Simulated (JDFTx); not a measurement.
# Li2O (Fm-3m) in JDFTx: convergence with cutoff

Aim: find how far cutoff must go before the results for Li2O settle, at PBEsol. This setting moves, with any that are tied to it; all else stays.

Program: JDFTx 1.7.0 (patched build). These are calculated values, not measurements. Logs are shortened: lines on timing, memory, paths and dates and some standing lists are left out, and cuts for length are marked. The log counts tension as positive stress, the text compression.

## Step 1: Starting point

It takes space group Fm-3m (No. 225, cubic). The conventional cell has a = 4.654 Å, b = 4.654 Å, c = 4.654 Å, α = 90.00°, β = 90.00°, γ = 90.00°. O (site symmetry m-3m) has 8 Li at 2.02 Å as nearest neighbours. Li (site symmetry -43m) has 4 O at 2.02 Å as nearest neighbours.

The cell comes from a database or a generator and needn't be the stable form of this composition.

## Step 2: With cutoff 544.228 eV

Li2O.in reads:

```
lattice \
    0.0000000000     4.3971175137     4.3971175137 \
    4.3971175137     0.0000000000     4.3971175137 \
    4.3971175137     4.3971175137     0.0000000000
coords-type Lattice
ion O      0.0000000000     0.0000000000     0.0000000000 1
ion Li     0.2500000000     0.2500000000     0.2500000000 1
ion Li     0.7500000000     0.7500000000     0.7500000000 1

ion-species pseudo/O.upf
ion-species pseudo/Li.upf
elec-cutoff 20 160
elec-ex-corr gga-PBEsol
kpoint-folding 10 10 10
elec-smearing Fermi 0.0018374661
elec-n-bands 11
electronic-SCF nIterations 100 energyDiffThreshold 1e-09
electronic-minimize nIterations 30 energyDiffThreshold 1e-7
converge-empty-states yes
forces-output-coords Cartesian

dump-name run.$VAR
dump End Ecomponents EigStats BandEigs Kpoints Forces Stress
```

Potentials or basis: PseudoDojo-SR-PBEsol-0.4-stringent with smoothed tails.

The run is started by

```
jdftx -c 1 -i Li2O.in -o Li2O.out
```

Log:

```text
*************** JDFTx 1.7.0 (patched build) ***************

Input parsed successfully to the following command list (including defaults):
[... the input with its defaults ...]

---------- Setting up symmetries ----------

Found 48 point-group symmetries of the bravais lattice
Found 48 space-group symmetries with basis
Applied RMS atom displacement 0 bohrs to make symmetries exact.

---------- Initializing the Grid ----------
R =
[            0      4.39712      4.39712  ]
[      4.39712            0      4.39712  ]
[      4.39712      4.39712            0  ]
unit cell volume = 170.033
G =
[  -0.714466   0.714466   0.714466  ]
[   0.714466  -0.714466   0.714466  ]
[   0.714466   0.714466  -0.714466  ]
Minimum fftbox size, Smin = [  36  36  36  ]
Chosen fftbox size, S = [  36  36  36  ]

---------- Initializing tighter grid for wavefunction operations ----------
R =
[            0      4.39712      4.39712  ]
[      4.39712            0      4.39712  ]
[      4.39712      4.39712            0  ]
unit cell volume = 170.033
G =
[  -0.714466   0.714466   0.714466  ]
[   0.714466  -0.714466   0.714466  ]
[   0.714466   0.714466  -0.714466  ]
Minimum fftbox size, Smin = [  28  28  28  ]
Chosen fftbox size, S = [  28  28  28  ]

---------- Exchange Correlation functional ----------
Initalized PBEsol GGA exchange.
Initalized PBEsol GGA correlation.

---------- Setting up pseudopotentials ----------
Width of ionic core gaussian charges (only for fluid interactions / plotting) set to 0

Reading pseudopotential file 'pseudo/O.upf':
  'O' pseudopotential, 'PBESOL' functional
  Generated using ONCVPSP code by D. R. Hamann
  6 valence electrons, 2 orbitals, 5 projectors, 936 radial grid points, with lMax = 2
    2S    l: 0   occupation:  2.0   eigenvalue: -0.874950
    2P    l: 1   occupation:  4.0   eigenvalue: -0.329796
  Core radius for overlap checks: 1.30 bohrs.

[... 47 lines left out ...]
	FillingsUpdate:  mu: +0.213715679  nElectrons: 12.000000
SCF: Cycle:  1   F: -30.278479890368178   dF: -3.100e-02   |Residual|: 5.140e-02   |deigs|: 3.396e-02
	FillingsUpdate:  mu: +0.214759531  nElectrons: 12.000000
SCF: Cycle:  2   F: -30.280359301752746   dF: -1.879e-03   |Residual|: 2.230e-02   |deigs|: 7.808e-03
	FillingsUpdate:  mu: +0.216629611  nElectrons: 12.000000
SCF: Cycle:  3   F: -30.280366931392994   dF: -7.630e-06   |Residual|: 3.069e-03   |deigs|: 1.988e-03
	FillingsUpdate:  mu: +0.217400782  nElectrons: 12.000000
SCF: Cycle:  4   F: -30.280367253503815   dF: -3.221e-07   |Residual|: 1.553e-03   |deigs|: 5.986e-04
	FillingsUpdate:  mu: +0.217601595  nElectrons: 12.000000
SCF: Cycle:  5   F: -30.280369650560829   dF: -2.397e-06   |Residual|: 3.795e-04   |deigs|: 7.691e-04
	FillingsUpdate:  mu: +0.217647850  nElectrons: 12.000000
SCF: Cycle:  6   F: -30.280369749165498   dF: -9.860e-08   |Residual|: 5.052e-05   |deigs|: 5.165e-04
	FillingsUpdate:  mu: +0.217649150  nElectrons: 12.000000
SCF: Cycle:  7   F: -30.280369752121935   dF: -2.956e-09   |Residual|: 4.261e-05   |deigs|: 3.367e-04
	FillingsUpdate:  mu: +0.217648634  nElectrons: 12.000000
SCF: Cycle:  8   F: -30.280369752791131   dF: -6.692e-10   |Residual|: 2.604e-05   |deigs|: 3.119e-04
	FillingsUpdate:  mu: +0.217648393  nElectrons: 12.000000
SCF: Cycle:  9   F: -30.280369753271909   dF: -4.808e-10   |Residual|: 3.042e-06   |deigs|: 2.599e-04
SCF: Converged (|Delta E|<1.000000e-09 for 2 iters).

Setting wave functions to eigenvectors of Hamiltonian
Converging empty states (this may take a while): |deigs|: 8.114e-04

# Stress tensor in Cartesian coordinates [Eh/a0^3]:
[   0.00599693            0            0  ]
[            0   0.00599693            0  ]
[            0            0   0.00599693  ]

# Ionic positions in lattice coordinates:
ion O   0.000000000000000   0.000000000000000   0.000000000000000 1
ion Li   0.250000000000000   0.250000000000000   0.250000000000000 1
ion Li   0.750000000000000   0.750000000000000   0.750000000000000 1

# Forces in Cartesian coordinates:
force O  -0.000000000000000   0.000000000000000  -0.000000000000000 1
force Li  -0.000000000000000  -0.000000000000000   0.000000000000000 1
force Li   0.000000000000000  -0.000000000000000   0.000000000000000 1

# Energy components:
   Eewald =      -18.4744399461134101
       EH =        7.4146036602642482
     Eloc =      -23.7615938543029053
      Enl =       -9.9709934751770746
      Exc =       -7.4815308411159380
 Exc_core =        0.4999189873141281
       KE =       21.4936657158590485
-------------------------------------
     Etot =      -30.2803697532719092
       TS =        0.0000000000000003
-------------------------------------
        F =      -30.2803697532719092

IonicMinimize: Iter:   0  F: -30.280369753271909  |grad|_K:  5.325e-36
IonicMinimize: Converged (|grad|_K<1.000000e-04).

#--- Lowdin population analysis ---
# oxidation-state O -1.261
# oxidation-state Li +0.719 +0.719

Dumping 'run.eigStats' ...
	eMin: -1.449397 at state 3 ( [ +0.000000 +0.000000 +0.300000 ] spin 0 )
	HOMO: +0.096315 at state 0 ( [ +0.000000 +0.000000 +0.000000 ] spin 0 )
	mu  : +0.217648
	LUMO: +0.268490 at state 30 ( [ +0.000000 +0.500000 +0.500000 ] spin 0 )
	eMax: +0.778948 at state 0 ( [ +0.000000 +0.000000 +0.000000 ] spin 0 )
	HOMO-LUMO gap: +0.172175
	Optical gap  : +0.182691 at state 0 ( [ +0.000000 +0.000000 +0.000000 ] spin 0 )
Done!
[note: mu as printed may lie anywhere between the filled and the empty levels]
```

It took 17 s on 1 thread of Arm Neoverse V2, shared host; peak memory 0.05 GiB.

What came out:

```
Free energy            : -823.9708 eV
Pressure               : -176.4 GPa
Band gap on the k mesh : 4.69 eV, indirect (least direct gap 4.97 eV)
Loewdin charges        : O -1.26; Li +0.72 e
```

## Step 3: With cutoff 653.073 eV

Edit Li2O.in of step 2 so:

```diff
@@ -11,3 +11,3 @@
 ion-species pseudo/Li.upf
-elec-cutoff 20 160
+elec-cutoff 24 192
 elec-ex-corr gga-PBEsol
```

Potentials or basis: PseudoDojo-SR-PBEsol-0.4-stringent with smoothed tails.

The run is started by

```
jdftx -c 1 -i Li2O.in -o Li2O.out
```

Run time: 19 s. Hardware: 1 thread of Arm Neoverse V2, shared host; peak memory 0.06 GiB.

Results:

```yaml
Free_energy: -829.7334 eV
Pressure: -97.6 GPa
Band_gap_on_the_k_mesh: 4.77 eV, indirect (least direct gap 5.01 eV)
Loewdin_charges: O -1.27; Li +0.72 e
```

## Step 4: With cutoff 789.13 eV

Edit Li2O.in of step 3 so:

```diff
@@ -11,3 +11,3 @@
 ion-species pseudo/Li.upf
-elec-cutoff 24 192
+elec-cutoff 29 232
 elec-ex-corr gga-PBEsol
```

The run is started by

```
jdftx -c 1 -i Li2O.in -o Li2O.out
```

It took 20 s on 1 thread of Arm Neoverse V2, shared host; peak memory 0.08 GiB.

Results:

```
Free energy            : -832.5184 eV
Pressure               : -40.4 GPa
Band gap on the k mesh : 4.79 eV, indirect (least direct gap 5.02 eV)
Loewdin charges        : O -1.27; Li +0.72 e
```

## Step 5: With cutoff 925.187 eV

Edit Li2O.in of step 4 so:

```diff
@@ -11,3 +11,3 @@
 ion-species pseudo/Li.upf
-elec-cutoff 29 232
+elec-cutoff 34 272
 elec-ex-corr gga-PBEsol
```

The run is started by

```
jdftx -c 1 -i Li2O.in -o Li2O.out
```

Run time: 34 s. Hardware: 1 thread of Arm Neoverse V2, shared host; peak memory 0.09 GiB.

Results:

```
Free energy            : -833.3504 eV
Pressure               : -15.0 GPa
Band gap on the k mesh : 4.81 eV, indirect (least direct gap 5.02 eV)
Loewdin charges        : O -1.27; Li +0.72 e
```

## Step 6: With cutoff 1061.24 eV

Edit Li2O.in of step 5 so:

```diff
@@ -11,3 +11,3 @@
 ion-species pseudo/Li.upf
-elec-cutoff 34 272
+elec-cutoff 39 312
 elec-ex-corr gga-PBEsol
```

Potentials or basis: PseudoDojo-SR-PBEsol-0.4-stringent with smoothed tails.

The run is started by

```
jdftx -c 1 -i Li2O.in -o Li2O.out
```

Wall time 39 s (1 thread of Arm Neoverse V2, shared host); peak memory 0.1 GiB.

Results:

| Item | Value |
| --- | --- |
| Free energy | -833.5473 eV |
| Pressure | -6.3 GPa |
| Band gap on the k mesh | 4.80 eV, indirect (least direct gap 5.01 eV) |
| Loewdin charges | O -1.27; Li +0.72 e |

## Step 7: With cutoff 1197.3 eV

Edit Li2O.in of step 6 so:

```diff
@@ -11,3 +11,3 @@
 ion-species pseudo/Li.upf
-elec-cutoff 39 312
+elec-cutoff 44 352
 elec-ex-corr gga-PBEsol
```

The run is started by

```
jdftx -c 1 -i Li2O.in -o Li2O.out
```

Wall time 51 s (1 thread of Arm Neoverse V2, shared host); peak memory 0.11 GiB.

It converged, with:

```yaml
Free_energy: -833.5798 eV
Pressure: -4.2 GPa
Band_gap_on_the_k_mesh: 4.80 eV, indirect (least direct gap 5.01 eV)
Loewdin_charges: O -1.27; Li +0.72 e
```

## Step 8: With cutoff 1333.36 eV

Edit Li2O.in of step 7 so:

```diff
@@ -11,3 +11,3 @@
 ion-species pseudo/Li.upf
-elec-cutoff 44 352
+elec-cutoff 49 392
 elec-ex-corr gga-PBEsol
```

The run is started by

```
jdftx -c 1 -i Li2O.in -o Li2O.out
```

Run time: 52 s. Hardware: 1 thread of Arm Neoverse V2, shared host; peak memory 0.13 GiB.

Results (log left out):

| Quantity | Value |
| --- | --- |
| Free energy | -833.5830 eV |
| Pressure | -3.9 GPa |
| Band gap on the k mesh | 4.80 eV, indirect (least direct gap 5.01 eV) |
| Loewdin charges | O -1.27; Li +0.72 e |

## Step 9: With cutoff 1523.84 eV

Edit Li2O.in of step 8 so:

```diff
@@ -11,3 +11,3 @@
 ion-species pseudo/Li.upf
-elec-cutoff 49 392
+elec-cutoff 56 448
 elec-ex-corr gga-PBEsol
```

Potentials or basis: PseudoDojo-SR-PBEsol-0.4-stringent with smoothed tails.

The run is started by

```
jdftx -c 1 -i Li2O.in -o Li2O.out
```

It took 98 s on 1 thread of Arm Neoverse V2, shared host; peak memory 0.15 GiB.

Results (log left out):

| Quantity | Value |
| --- | --- |
| Free energy | -833.5833 eV |
| Pressure | -3.9 GPa |
| Band gap on the k mesh | 4.80 eV, indirect (least direct gap 5.01 eV) |
| Loewdin charges | O -1.27; Li +0.72 e |

## Step 10: With cutoff 1795.95 eV

Edit Li2O.in of step 9 so:

```diff
@@ -11,3 +11,3 @@
 ion-species pseudo/Li.upf
-elec-cutoff 56 448
+elec-cutoff 66 528
 elec-ex-corr gga-PBEsol
```

The run is started by

```
jdftx -c 1 -i Li2O.in -o Li2O.out
```

Run time: 1.9 min. Hardware: 1 thread of Arm Neoverse V2, shared host; peak memory 0.19 GiB.

The run converged. Its results:

```yaml
Free_energy: -833.5836 eV
Pressure: -3.9 GPa
Band_gap_on_the_k_mesh: 4.80 eV, indirect (least direct gap 5.01 eV)
Loewdin_charges: O -1.27; Li +0.72 e
```

## Step 11: The series at a glance

```csv
cutoff,"energy less the tightest run, at zero smearing (meV/atom)",pressure (GPa),gap on the mesh (eV),SCF cycles,CPU time (s),peak memory (GiB)
544.228 eV,3204.26,-176.44,4.685,10,17,0.05
653.073 eV,1283.40,-97.64,4.768,11,19,0.06
789.13 eV,355.08,-40.37,4.793,10,20,0.08
925.187 eV,77.74,-14.98,4.806,10,34,0.09
1061.24 eV,12.10,-6.32,4.804,10,39,0.1
1197.3 eV,1.26,-4.22,4.804,10,51,0.11
1333.36 eV,0.21,-3.90,4.804,10,52,0.13
1523.84 eV,0.10,-3.89,4.804,10,98,0.15
1795.95 eV,0.00,-3.89,4.804,11,110,0.19
```

Against the tightest run, the energy stays within 1 meV/atom from 1333.36 eV on; the pressure stays within 0.1 GPa from 1333.36 eV on; the gap on the mesh stays within 0.01 eV from 925.187 eV on. The tightest run that finished is the yardstick and may itself not be fully converged.
